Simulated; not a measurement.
CsI (Fm-3m) from a database of computed structures, relaxed with r2SCAN: the symmetry is Fm-3m (No. 225, cubic); conventional cell a = 7.786 Å, 58.99 Å³ an atom. Around Cs lie 6 I at 3.89 Å; around I lie 6 Cs at 3.89 Å. One-shot G0W0@r2SCAN on a 4×4×4 mesh (contour deformation, no spin-orbit coupling), from an r2SCAN gap of 4.478 eV over the mesh points (the G0W0 gap is direct on the mesh); the number N of bands summed and the screening cutoff rise together. Spin-unpolarised throughout; all numbers are computed.

```tsv
N	cutoff (eV)	1000/N	G0W0 gap (eV)
204	80	4.902	6.181
456	140	2.193	6.329
```

Question: Lay a straight line in 1000/N through these rows.

Answer: The slope is -0.0546 eV per unit of 1000/N and the intercept 6.449 eV.

Question: Predict the gap at N = 828 (210 eV).

Answer: 6.449 + (-0.0546) × 1.208 = 6.383 eV; the run gives 6.379 eV, -0.004 eV from the line.

Question: With that run's result added, what limit do the last two rows suggest?

Answer: Their slope is (6.379 − 6.329)/(1.208 − 2.193) = -0.0508, which meets 1/N = 0 at 6.44 eV, against 6.449 eV from the first line. The two lines nearly agree; the k mesh isn't extrapolated.

No spin-orbit coupling is included; it can move band edges with weight on the heavy atoms by tenths of an eV.

Cost: 3 timed runs behind this (inputs of 2 atoms) needed 71 s to 25 min of wall time each, on 2 threads of Arm Neoverse N1. Launch command: `dft run input.yaml --threads 2 --pin off --max-ram 3686MiB --backend cpu --events-out ev --progress --plain --runs-dir out`. The hosts were shared, so the times are rough. The program was a development build.
